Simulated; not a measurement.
Wanted: the native input for a run.

| Quantity | Value |
| --- | --- |
| Task | single point |
| Functional | PBE |
| Potentials or basis | built-in PAW |
| Cutoff | 420 eV (not typed: the program's choice for these potentials) |
| k mesh | 7 × 7 × 4 |
| Occupations | fermi-dirac, width 0.05 eV |
| Spin | no spin polarisation |

The system is BaCd2P2.

```
CELL_PARAMETERS angstrom
4.43720 0.00000 0.00000
-2.21860 3.84273 0.00000
0.00000 0.00000 7.61485
ATOMIC_POSITIONS crystal
Ba 0.00000 0.00000 0.00000
Cd 0.33333 0.66667 0.63031
Cd 0.66667 0.33333 0.36969
P 0.33333 0.66667 0.26843
P 0.66667 0.33333 0.73157
```

The cell comes from a database or a generator and needn't be the stable form of this composition.

These files were run (other wordings do the same):

input.yaml

```yaml
crystal:
  lattice:
    - [4.4372007001, 0.0, 0.0]
    - [-2.2186003501, 3.842728528, 0.0]
    - [0.0, 0.0, 7.61485279]
  atoms:
    - { symbol: Ba, position: [0.0, 0.0, 0.0] }
    - { symbol: Cd, position: [0.3333333333, 0.6666666667, 0.63031196] }
    - { symbol: Cd, position: [0.6666666667, 0.3333333333, 0.36968804] }
    - { symbol: P, position: [0.3333333333, 0.6666666667, 0.26842855] }
    - { symbol: P, position: [0.6666666667, 0.3333333333, 0.73157145] }
hamiltonian:
  xc: pbe
  pseudopotentials: { kind: paw }
kpoints:
  mp_grid: { grid: [7, 7, 4] }
scf:
  occupations: { method: fermi_dirac, width: 0.05 }
output:
  forces: true
  stress: true
  eigenvalues: true
  write_density: true
  write_potential: true
  elf: true
  volumetric_format: npy
```

Potentials or basis: built-in PAW.

Command:

```sh
$ dft run input.yaml --threads 2 --pin off --max-ram 5120MiB --backend cpu --events-out ev --progress --plain --runs-dir out
```

Results of the run:

```yaml
Pressure: 0.3 GPa
Largest_force: 0.156 eV/Å
Band_gap_on_the_k_mesh: 0.74 eV, indirect (least direct gap 0.75 eV)
```

Caveat: odd divisions of the mesh miss points on the zone boundary, where band edges often lie, so the gap on the mesh can be too wide; spin-orbit coupling is left out, which moves the levels of the heavy elements.

It took 7.1 s on 2 threads of Intel(R) Xeon(R) Processor @ 2.70GHz, with other jobs on the host, peak memory 0.49 GiB.
